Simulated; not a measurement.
Magnetovolume behaviour of HfCo (Pm-3m)

```
Hf Co
1.0
     3.16400    0.00000    0.00000
     0.00000    3.16400    0.00000
     0.00000    0.00000    3.16400
Hf Co
1 1
Direct
  0.50000 0.50000 0.50000
  0.00000 0.00000 0.00000
```

The reference geometry is a structure as deposited in COD; nothing is relaxed.

Settings: PBE, 9×9×9 k mesh, Fermi–Dirac smearing of 0.05 eV. PAW means the program on its default frozen-core files; LAPW is all-electron LAPW. Site moments are integrated in spheres about the atoms, whose radii differ between the methods. Start moments of the first PAW run (μB): Co2 2.

The cell shown is scaled evenly to other volumes, and every spin-polarised run starts from the same moments.

The search for lower states is left at its default.

```json
{"V/V₀": "0.66", "Å³/atom": "10.45", "M PAW (μB/cell)": "0.00", "M LAPW (μB/cell)": "0.00", "largest site moment, PAW (μB)": "0.00", "P PAW (GPa)": "148.1", "P LAPW (GPa)": "148.0", "F − F(unpolarised), PAW (meV/atom)": "0"}
{"V/V₀": "0.74", "Å³/atom": "11.72", "M PAW (μB/cell)": "0.24", "M LAPW (μB/cell)": "–", "largest site moment, PAW (μB)": "0.23", "P PAW (GPa)": "84.8", "P LAPW (GPa)": "–", "F − F(unpolarised), PAW (meV/atom)": "0"}
{"V/V₀": "0.8", "Å³/atom": "12.67", "M PAW (μB/cell)": "0.34", "M LAPW (μB/cell)": "–", "largest site moment, PAW (μB)": "0.34", "P PAW (GPa)": "?", "P LAPW (GPa)": "–", "F − F(unpolarised), PAW (meV/atom)": "-2"}
{"V/V₀": "0.86", "Å³/atom": "13.62", "M PAW (μB/cell)": "0.35", "M LAPW (μB/cell)": "0.36", "largest site moment, PAW (μB)": "0.38", "P PAW (GPa)": "30.8", "P LAPW (GPa)": "30.8", "F − F(unpolarised), PAW (meV/atom)": "-4"}
{"V/V₀": "0.92", "Å³/atom": "14.57", "M PAW (μB/cell)": "0.33", "M LAPW (μB/cell)": "–", "largest site moment, PAW (μB)": "0.40", "P PAW (GPa)": "14.2", "P LAPW (GPa)": "–", "F − F(unpolarised), PAW (meV/atom)": "-5"}
{"V/V₀": "0.96", "Å³/atom": "15.20", "M PAW (μB/cell)": "0.83", "M LAPW (μB/cell)": "–", "largest site moment, PAW (μB)": "0.93", "P PAW (GPa)": "?", "P LAPW (GPa)": "–", "F − F(unpolarised), PAW (meV/atom)": "-6"}
{"V/V₀": "1", "Å³/atom": "15.84", "M PAW (μB/cell)": "0.91", "M LAPW (μB/cell)": "0.92", "largest site moment, PAW (μB)": "1.06", "P PAW (GPa)": "0.7", "P LAPW (GPa)": "0.8", "F − F(unpolarised), PAW (meV/atom)": "-15"}
{"V/V₀": "1.04", "Å³/atom": "16.47", "M PAW (μB/cell)": "0.93", "M LAPW (μB/cell)": "0.94", "largest site moment, PAW (μB)": "1.12", "P PAW (GPa)": "-4.8", "P LAPW (GPa)": "-4.8", "F − F(unpolarised), PAW (meV/atom)": "?"}
{"V/V₀": "1.1", "Å³/atom": "17.42", "M PAW (μB/cell)": "0.95", "M LAPW (μB/cell)": "0.95", "largest site moment, PAW (μB)": "1.21", "P PAW (GPa)": "-11.4", "P LAPW (GPa)": "-11.3", "F − F(unpolarised), PAW (meV/atom)": "-40"}
{"V/V₀": "1.25", "Å³/atom": "19.80", "M PAW (μB/cell)": "0.98", "M LAPW (μB/cell)": "0.98", "largest site moment, PAW (μB)": "1.38", "P PAW (GPa)": "-21.1", "P LAPW (GPa)": "-21.1", "F − F(unpolarised), PAW (meV/atom)": "-79"}
```

Give the missing entry: row "0.8", column "P PAW (GPa)".

53.5.

Fill in "F − F(unpolarised), PAW (meV/atom)" for the row "1.04".

-25.

Give the missing entry: row "0.96", column "P PAW (GPa)".

7.2.

The moments are gone at V/V₀ = 0.66 (148 GPa), and present from 0.74 (85 GPa) upwards, where the largest is 0.23 μB at first. Between V/V₀ = 0.96 and 0.92 the largest moment drops from 0.93 to 0.40 μB.

 Spin–orbit coupling is left out although heavy atoms are present. These are results for the start and cell typed. The real compound can order otherwise, in a larger cell, or not at all, since semilocal functionals at zero temperature often overstate magnetism.

Cost: 26 timed runs behind this (inputs of 2 atoms) took 1.4 to 48 s of wall time each (median 6.2 s), on one thread of Arm Neoverse V1. Launch command: `dft run input.yaml --threads 1 --pin off --max-ram 3072MiB --backend cpu --events-out ev --progress --plain --runs-dir out`. The hosts were shared, so the times are rough. The program was a development build.
